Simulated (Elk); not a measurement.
## YN under changes of volume

One of the cells (14.790 Å³/atom); the others are scaled copies at fixed shape and fractional positions:

```xyz
2
Lattice="0.0000 2.4546 2.4546 2.4546 0.0000 2.4546 2.4546 2.4546 0.0000" Properties=species:S:1:pos:R:3 pbc="T T T"
Y     0.0000    0.0000    0.0000
N     2.4546    2.4546    2.4546
```

| Property | Result |
| --- | --- |
| Program | Elk 11.2.3 (patched build) |
| Functional | PBE |
| Potentials or basis | APW+lo converged |
| rgkmax | 10 |
| k mesh | 9 × 9 × 9 |
| Occupations | fermi-dirac, width 0.05 eV |
| Spin | no spin polarisation |

| volume (Å³/atom) | energy over the lowest point (meV/atom) | gap on the mesh (eV) |
| --- | --- | --- |
| 13.630 | 49.47 | 0.13 |
| 13.920 | 26.40 | 0.17 |
| 14.210 | ? | ? |
| 14.790 | 0.00 | 0.27 |
| 15.080 | 3.26 | 0.30 |
| 15.370 | 11.56 | 0.33 |

Task: What does the run at 14.210 Å³/atom give?

Result: Energy over the lowest point 10.94 meV/atom; gap on the mesh 0.21 eV.

Worked out: A Birch-Murnaghan fit of order 3 (a polynomial in V^(-2/3)) to the other rows has its minimum at 14.76 Å³/atom with B0 = V·E''(V) = 159 GPa and B' = 4.2. It gives 10.95 meV/atom at 14.210 Å³/atom, against the run's 10.94. A straight line through the other rows of the gap, of slope 1.66 eV per unit of ln V, gives 0.20 eV, against the run's 0.21.

Energies are extrapolated to zero smearing.

Caveats: an odd mesh through Γ misses points on the zone boundary, where band edges often lie. Spin-orbit coupling on Y is left out.

Time and hardware: 6 timed runs behind this (PBE equation of state; inputs of 2 atoms) took 21 to 24 s of wall time each (median 22 s), on 4 threads of Arm Neoverse V1. Launch command: `OMP_NUM_THREADS=4 elk`. The hosts were shared, so the times are rough.
